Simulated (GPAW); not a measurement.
Runs of GPAW 26.7.0 on Ta. It takes space group Im-3m (No. 229, cubic). The conventional cell has a = 3.303 Å, b = 3.303 Å, c = 3.303 Å, α = 90.00°, β = 90.00°, γ = 90.00°. Ta (site symmetry m-3m) has 8 Ta at 2.86 Å as nearest neighbours. 

| task | level | potentials or basis | spin | cell | k mesh | band path | band points | spin axis theta (degrees) | spin axis phi (degrees) | optimizer | gap on the mesh (eV) | pressure (GPa) | relaxed volume (Å³/atom) |
| --- | --- | --- | --- | --- | --- | --- | --- | --- | --- | --- | --- | --- | --- |
| band structure | r2SCAN | GPAW PAW data sets (gpaw-data 1.2.1), pw | SOC, no magnetisation | as given | 8 × 8 × 8 | GHNGPH,PN | 100 | 0 | 0 | - | - | -0.8 | - |
| relaxation of cell and atoms | RPBE+D3(BJ) | the program's PAW data sets (release 1.2.1) made for this functional, pw | off | relaxed | 11 × 11 × 11 | - | - | - | - | LBFGS | none | -0.5 | - |
| relaxation of cell and atoms | PBEsol+D4 | PAW data sets generated in the run's folder for this functional, pw | off | relaxed | 11 × 11 × 11 | - | - | - | - | BFGS | none | 0.0 | 17.52 |
| relaxation of cell and atoms | revPBE+D4 | the program's PAW data sets (release 1.2.1) made for this functional, pw | off | relaxed | 11 × 11 × 11 | - | - | - | - | LBFGS | none | 0.1 | 18.16 |
| relaxation of cell and atoms | PBEsol+D3(BJ) | PAW data sets generated in the run's folder for this functional, pw | off | relaxed | 11 × 11 × 11 | - | - | - | - | FIRE | none | 0.1 | (b) |
| relaxation of cell and atoms | BLYP+D3(BJ) | PAW data sets generated in the run's folder for this functional, pw | off | relaxed to 20 GPa | 11 × 11 × 11 | - | - | - | - | BFGS | none | 19.5 | - |
| relaxation of cell and atoms | RPBE+D4 | the program's PAW data sets (release 1.2.1) made for this functional, pw | off | relaxed | 11 × 11 × 11 | - | - | - | - | BFGS | none | 0.1 | (a) |

Alike in all rows: cutoff (eV) 600; smearing fermi-dirac 0.05 eV.

Task: Fill in the values left out.

Result: (a) 18.18; (b) 17.10.

Caveats: the real-space grid changes only in steps as the cell moves (some runs); pairwise dispersion overbinds metals, which lowers pressure and volume (some runs); spin-orbit coupling was added after a scalar SCF, so levels and gaps hold it while energy, forces, pressure and moments don't (some runs); this program's spin-orbit splittings come out too wide for heavy elements (some runs); the PAW data sets were made with another functional, which shifts forces and pressure a little (some runs); the volume moved by over 15 % at a fixed basis, so the end points are rough (some runs); the volume moved by -15 % from the deposited cell, more than functionals usually miss (some runs).

A k mesh can miss the band edges, and rows without SOC leave out spin-orbit coupling on Ta.

A gap of «none» marks a metal or a gap under the smearing width.

Runs at the PBE level aren't shown here.

Wall times: RPBE+D4 cell relaxation, 24 s; revPBE+D4 cell relaxation, 24 s; RPBE+D3(BJ) cell relaxation, 26 s; BLYP+D3(BJ) cell relaxation, 29 s; PBEsol+D4 cell relaxation, 39 s; r2SCAN band structure, 67 s; PBEsol+D3(BJ) cell relaxation, 92 s. They ran on one thread of Arm Neoverse V1. This isn't a like-for-like benchmark. The hosts were shared with other jobs.
